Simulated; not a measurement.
A run of the program:

The input input.yaml:

```yaml
crystal:
  lattice:
    - [3.559, 0.0, 0.0]
    - [-1.7795, 3.0821844121, 0.0]
    - [0.0, 0.0, 6.22]
  atoms:
    - { symbol: Se, position: [0.6666666667, 0.3333333333, 0.75] }
    - { symbol: Se, position: [0.3333333333, 0.6666666667, 0.25] }
    - { symbol: Ti, position: [0.0, 0.0, 0.5] }
    - { symbol: Ti, position: [0.0, 0.0, 0.0] }
kpoints:
  mp_grid: { grid: [9, 9, 5] }
scf:
  occupations: { method: fermi_dirac, width: 0.05 }
hamiltonian:
  xc: pbesol
  pseudopotentials: { kind: all_electron, lapw: { basis_error: 0.002 } }
output: {}
phonons:
  method: fd
  supercell: [1, 1, 1]
```

Potentials or basis: all-electron LAPW, scalar-relativistic.

Run with:

```console
$ dft run input.yaml --threads 2 --pin off --max-ram 8192MiB --backend cpu --events-out ev --progress --plain --runs-dir out
```

Hardware: 2 threads of Arm Neoverse V2, on a shared host.

Task: How long does it take, and how much memory?

Result: It took 2.9 min on 2 threads of Arm Neoverse V2, on a shared host, peak memory 0.78 GiB. Counts: scf iterations 39, plane waves 665, k points 36, bands 44.
